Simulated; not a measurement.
## CaSi$_{2}$: frozen-core PAW against all-electron methods

```
Ca Si
1.0
     3.81150    0.00000    0.00000
    -1.90575    3.30086    0.00000
     0.00000    0.00000    5.20000
Ca Si
1 2
Cartesian
  0.0000 0.0000 0.0000
  0.0000 2.2006 2.0800
  1.9058 1.1003 3.1200
```

Atoms are numbered in the order listed.

Conventional cell: a = 3.812 Å, b = 3.812 Å, c = 5.200 Å, α = 90.00°, β = 90.00°, γ = 120.00°. Ca (atom 1) is surrounded by 6 Si at 3.03 Å. Si (atom 2) is surrounded by 3 Si at 2.43 Å.

The cell comes from COD entry 1536814, which wasn't checked; take it as a given geometry. The listed cell was then made from it by scaling, straining or moving an atom.

Methods: DFT, LDA, PAW with the program's default frozen-core files, scalar-relativistic; DFT, LDA, all-electron LAPW, scalar-relativistic.

For PAW: a Γ-centred 11×11×7 k mesh, Fermi–Dirac smearing of 0.08 eV, cutoff 420 eV, no spin polarisation; the PAW files were made with PBE, and the program remakes their frozen cores for this functional. LAPW targets a basis error of 0.5 meV/atom. The runs share mesh, smearing and spin set-up. Plane-wave (PAW) pressures include the program's estimate of the Pulay term.

Stress and pressure are positive in compression.

The change that made this cell: equal xx and yy strain of -1 %.

PAW results:

| quantity | PAW |
| --- | --- |
| pressure (GPa) | -3.50 |
| stress xx (GPa) | -1.79 |
| stress zz (GPa) | -6.94 |
| force on Si2, z (eV/Å) | 0.822 |

(1) What does full-potential LAPW give for the same quantities?

Answers

(1) 
```json
{"quantity": "pressure (GPa)", "LAPW": "-3.53"}
{"quantity": "stress xx (GPa)", "LAPW": "-1.80"}
{"quantity": "stress zz (GPa)", "LAPW": "-6.98"}
{"quantity": "force on Si2, z (eV/Å)", "LAPW": "0.825"}
```

Of two timed runs behind this (inputs of 3 atoms), the shorter took 6.1 s of wall time and the longer 33 s, on one thread of Arm Neoverse V1. Launch command: `dft run input.yaml --threads 1 --pin off --max-ram 4096MiB --backend cpu --events-out ev --progress --plain --runs-dir out`. The hosts were shared, so the times are rough. The program was a development build.
